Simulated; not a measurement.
## TiMo: the effect of functional

The system is TiMo.

```
CELL_PARAMETERS angstrom
1.58288 -2.34458 0.00000
1.58288 2.34458 0.00000
0.00000 0.00000 4.22219
ATOMIC_POSITIONS crystal
Mo 0.00000 0.00000 0.00000
Ti 0.50000 0.50000 0.50000
```

The cell comes from a database or a generator and needn't be the stable form of this composition.

The cell isn't the ideal one: volume scaled by 0.98.

Alike in all runs:

```yaml
Program: an electronic-structure code
Task: single point
Potentials_or_basis: all-electron LAPW, scalar-relativistic
Basis_error_allowed: 0.001 eV/atom
k_mesh: 10 × 10 × 6
Occupations: fermi-dirac, width 0.05 eV
Spin: no spin polarisation
```

Q: One run gave: pressure -3.2 GPa. Which functional did it use?
A. PBEsol
B. LDA
C. r2SCAN

A: A.

| functional | cutoff | pressure (GPa) |
| --- | --- | --- |
| LDA | 265 eV (chosen from the basis error) | -8.2 |
| PBEsol | 266 eV (chosen from the basis error) | -3.2 |
| r2SCAN | 266 eV (chosen from the basis error) | 1.7 |

Runs at the PBE level aren't shown here.

Wall-clock times with 2 atoms in the input: LDA single point, 19 s; PBEsol single point, 19 s; r2SCAN single point, 21 s. They ran on one thread of Intel Xeon Platinum 8488C (Sapphire Rapids). Each time covers all that its run computed. The hosts were shared, and the program was a development build.
